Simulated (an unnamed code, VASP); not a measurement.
**Two plane-wave programs on Se**

INCAR

```
SYSTEM = Se
  ALGO = Fast
  EDIFF = 1E-7
  EDIFFG = -0.03
  ENCUT = 600
  GGA = PE
  IBRION = 2
  ISIF = 3
  ISMEAR = 0
  LASPH = .True.
  LCHARG = .False.
  LREAL = .False.
  LWAVE = .False.
  NELM = 80
  NSW = 80
  PREC = Accurate
  SIGMA = 0.05
```

File KPOINTS:

```
k-points
0
Gamma
  10 10 10
  0 0 0
```

The input POSCAR:

```
Se
1.0
    1.9250000000      1.1113992682      0.8816666667
   -1.9250000000      1.1113992682      0.8816666667
    0.0000000000     -2.2227985364      0.8816666667
Se
1
Direct
    0.0000000000      0.0000000000      0.0000000000
```

Input for the unnamed code:

```yaml
crystal:
  lattice:
    - [1.925, 1.1113992682, 0.8816666667]
    - [-1.925, 1.1113992682, 0.8816666667]
    - [0.0, -2.2227985364, 0.8816666667]
  atoms:
    - { symbol: Se, position: [0.0, 0.0, 0.0] }
basis:
  ecutwfc: 420
  ecutrho_ratio: 4
kpoints:
  mp_grid: { grid: [10, 10, 10] }
hamiltonian:
  xc: pbe
scf:
  occupations: { method: gaussian, width: 0.05 }
output:
  forces: true
  stress: true
  eigenvalues: true
relax:
  f_tol: 0.03
  max_steps: 60
  cell: { stress_tol: 0.3 }
```

This isn't the form of Se at room conditions, which is trigonal, of chains.

Alike in both runs: task relaxation of cell and atoms; functional PBE; k mesh 10 × 10 × 10; occupations gaussian, width 0.05 eV; no spin polarisation.

|  | VASP | unnamed code |
| --- | --- | --- |
| version | VASP 6.6.1 | unnamed code |
| potentials or method | VASP PAW PBE potentials, release 64 (Se) | scalar-relativistic, plane waves, PAW |
| plane-wave cutoff (eV) | 600 | 420 |
| valence electrons in the cell | 6 | 16 |

VASP gave:

| Quantity | Value |
| --- | --- |
| gap on the k mesh at the Fermi level, each at its own relaxed structure (eV) | none |
| relaxed volume (Å³/atom) | 22.70 |
| relaxed cell length with the largest relative difference (Å) | 2.832 |
| energy change over the relaxation (meV/atom) | -3057 |

Task: Estimate the unnamed code's values.

Result: gap on the k mesh at the Fermi level, each at its own relaxed structure (eV): none; relaxed volume (Å³/atom): 22.69; relaxed cell length with the largest relative difference (Å): 2.832; energy change over the relaxation (meV/atom): -3040.

A gap of «none» marks a metal or a gap that the smearing closes. The two sets of potentials don't hold the same shells in valence.

Caveats: the volume moved by over 15 %; the volume moved by +101 % from the deposited cell, more than functionals usually miss. PBE usually gives volumes a little too large and moduli too small. Zero-point motion and thermal expansion aren't in these numbers.

How long it took:

|  | unnamed code | VASP |
| --- | --- | --- |
| wall time | 35 s | not given |
| run on | 1 thread | 1 core |
| processor | Arm Neoverse V2 | Intel Xeon Platinum 8488C (Sapphire Rapids) |
| launch command | `dft run input.yaml --threads 1 --pin off --max-ram 2560MiB --backend cpu --events-out ev --progress --plain --runs-dir out` | `mpirun -np 1 vasp_std > vasp.out` |

Each time is that of a single run on a host shared with other jobs, which can slow it. The unnamed code's time covers its whole relaxation, of 22 steps. The unnamed code was a development build. These times show the scale of the cost.
